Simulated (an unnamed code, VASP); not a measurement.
# NiO2: VASP beside the unnamed code

```
CELL_PARAMETERS angstrom
2.43665 -1.40682 -0.00038
2.43665 1.40682 -0.00038
-1.60732 0.00000 4.48146
ATOMIC_POSITIONS crystal
Ni 0.00000 0.00000 0.00000
O 0.73597 0.73597 0.21012
O 0.26403 0.26403 0.78988
```

Alike in both runs: functional PBE; dispersion D3(BJ); k mesh 12 × 12 × 6; occupations gaussian, width 0.02 eV; no spin polarisation.

The unnamed code relaxed the structure, and its values are those at the end. VASP's run is a single point on that final structure, the one shown.

```csv
,VASP,unnamed code
version,VASP 6.6.1,unnamed code
potentials or method,"VASP PAW PBE potentials, release 64 (Ni, O)","scalar-relativistic, plane waves, PAW"
plane-wave cutoff (eV),520,420
valence electrons in the cell,22,30
```

|  | VASP | unnamed code | unnamed code less VASP |
| --- | --- | --- | --- |
| gap on the k mesh at the Fermi level (eV) | 0.92 | 0.94 | +0.028 |
| least direct gap on the mesh (eV) | 1.12 | 1.15 | +0.030 |
| pressure (GPa) | 0.6 | 0.0 | -0.65 |
| rms of the force components (eV/Å) | 0.033 | 0.001 | -0.0317 |

The two sets of potentials don't hold the same shells in valence.

A k mesh can miss the band edges. Spin polarisation is off, so any magnetic state and its effect on volume and gap are missing.
